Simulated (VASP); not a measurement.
## Zr3O: electric field gradients with PBE

The system is Zr3O.

```
Zr O
1.0
     5.61720    0.00000    0.00000
    -2.80860    4.86464    0.00000
     0.00000    0.00000    5.18500
Zr O
6 2
Direct
  0.33330 0.00000 0.00000
  0.33330 0.33330 0.50000
  0.00000 0.33330 0.00000
  0.66670 0.00000 0.50000
  0.66670 0.66670 0.00000
  0.00000 0.66670 0.50000
  0.33333 0.66667 0.25000
  0.66667 0.33333 0.75000
```

```
Program                : VASP 6.6.1
Task                   : electric field gradients
Functional             : PBE
Potentials or basis    : VASP PAW PBE potentials, release 64 (Zr_sv, O)
Cutoff                 : 520 eV
k mesh                 : 4 × 4 × 4
Occupations            : fermi-dirac, width 0.03 eV
Spin                   : no spin polarisation
Dipole correction      : no
Further INCAR settings : ALGO = Normal; EDIFF = 1e-08; NBANDS = 52
```

The pressure is 2.0 GPa. The largest force is 0.487 eV/Å and the band gap on the k mesh is none (metal or under the smearing width).

Forces on the atoms (eV/Å):
```
Zr   0.487  0.000  0.000
Zr   0.243  0.422  0.000
Zr  -0.243  0.422  0.000
Zr  -0.487  0.000  0.000
Zr  -0.243 -0.422  0.000
Zr   0.243 -0.422  0.000
O    0.000  0.000  0.000
O    0.000  0.000  0.000
```

Stress tensor (GPa, compression positive):
```
1.71 0.00 0.00
0.00 1.71 0.00
0.00 0.00 2.55
```

Levels at points of the mesh, in eV from the Fermi level:
| k point | band 39 | band 40 | band 41 | band 42 | band 43 | band 44 | band 45 | band 46 |
| --- | --- | --- | --- | --- | --- | --- | --- | --- |
| (0.00, 0.00, 0.00) | -0.95 | -0.95 | 0.13 | 0.66 | 0.66 | 0.78 | 0.84 | 0.84 |
| (0.50, 0.00, 0.00) | -1.40 | -0.83 | -0.62 | -0.43 | 0.62 | 0.93 | 1.16 | 1.41 |
| (0.00, 0.00, 0.50) | -0.20 | -0.20 | -0.04 | -0.04 | 0.03 | 0.03 | 0.07 | 0.07 |
| (0.50, 0.00, 0.50) | -0.88 | -0.88 | -0.38 | -0.38 | 0.14 | 0.14 | 1.03 | 1.03 |

Electric field gradients, principal values (V/Å²):
```csv
atom,Vxx,Vyy,Vzz
1 Zr,-1.898,-26.191,28.089
2 Zr,-1.898,-26.191,28.089
3 Zr,-1.898,-26.191,28.089
4 Zr,-1.898,-26.191,28.089
5 Zr,-1.898,-26.191,28.089
6 Zr,-1.898,-26.191,28.089
7 O,3.407,3.414,-6.820
8 O,3.407,3.414,-6.820
```

Wall time 120 s on 1 thread of Intel(R) Xeon(R) Platinum 8488C (Sapphire Rapids), with other jobs on the host, peak memory 0.27 GiB.

Caveat: the cell's inner coordinates are idealised or old, which leaves forces on the atoms.
